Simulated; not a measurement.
**MgSe (F-43m), stationary points along a deformation path**

The calculation used DFT r2SCAN, scalar-relativistic, plane waves, PAW. Cutoff 500 eV, Γ-centred 8×8×8 k-points, Gaussian smearing of 0.05 eV. No spin polarisation. Energies are free energies at this smearing, counted from the undisturbed cell; pressure is positive in compression.

The starting cell (as given, not relaxed at this level; it stands at 0.2 GPa; this zinc-blende form isn't the usual structure):

```xyz
2
Lattice="0.0000 2.9689 2.9689 2.9689 0.0000 2.9689 2.9689 2.9689 0.0000" Properties=species:S:1:pos:R:3 pbc="T T T"
Mg    0.0000    0.0000    0.0000
Se    1.4845    1.4845    1.4845
```

At fixed volume and fractional coordinates, lengths along (0.000, 0.000, 1.000) are scaled against those across it; ρ is that ratio over its starting value. V = 26.170 Å³/atom. Δσ is the stress along the axis less the mean stress across it (compression positive).

| ρ | ΔE (meV/atom) | Δσ (GPa) | space group |
| --- | --- | --- | --- |
| 0.707 | 76.3 | 3.89 | I-4m2 |
| 0.780 | 41.9 | 2.66 | I-4m2 |
| 0.850 | 20.4 | 1.97 | I-4m2 |
| 0.920 | 6.2 | 1.26 | I-4m2 |
| 1.000 | 0.0 | 0.00 | F-43m |
| 1.100 | 11.9 | -2.53 | I-4m2 |
| 1.200 | 52.0 | -6.17 | I-4m2 |
| 1.300 | 125.2 | -10.82 | I-4m2 |
| 1.414 | 251.9 | -17.08 | I-4m2 |

Question: How does the stress give the slope of the energy, and where is the energy stationary?

Answer: Along the path d ln(length) is 2/3 d ln ρ on the axis and −1/3 d ln ρ across it, so dE/d ln ρ = −(2/3) V Δσ: the energy falls with ρ where Δσ is positive. Δσ vanishes or changes sign at ρ = 1.000 (F-43m), a minimum at 0.0 meV/atom. Pairs of stationary points between two samples would go unseen, and could change a minimum read from distant neighbours into a maximum. At ρ = 1.000 the cell is cubic, where symmetry alone makes the stress isotropic and the slope zero.

Question: Which shear constant sets the curvature at ρ = 1?

Answer: For a cubic crystal E/V = (2/3) C (ln ρ)² with C = C′ = (C11 − C12)/2, so Δσ = −2C ln ρ. The parabola of Δσ against ln ρ through ρ = 0.920, 1 and 1.100 gives C ≈ 10.2 GPa with the ions clamped, rough because the steps are large.

Question: Integrate that slope from ρ = 1 to 1.300 by the trapezoid rule.

Answer: With V/N in Å³ and 1 eV/Å³ = 160.2 GPa the slopes at ρ = 1.000, 1.100, 1.200, 1.300 are 0, 275, 672, 1179 meV/atom per unit of ln ρ. The steps add 13.1 + 41.2 + 74.1 = 128.4 meV/atom, against 125.2 from the energies; the trapezoid rule misses the curvature of the slope within each step.

Run times: 9 of the runs behind this (r2SCAN single point; inputs of 2 atoms) took 2.7 to 5.4 s of wall time each (median 4.8 s), on one thread (processor not recorded). The program was a development build.
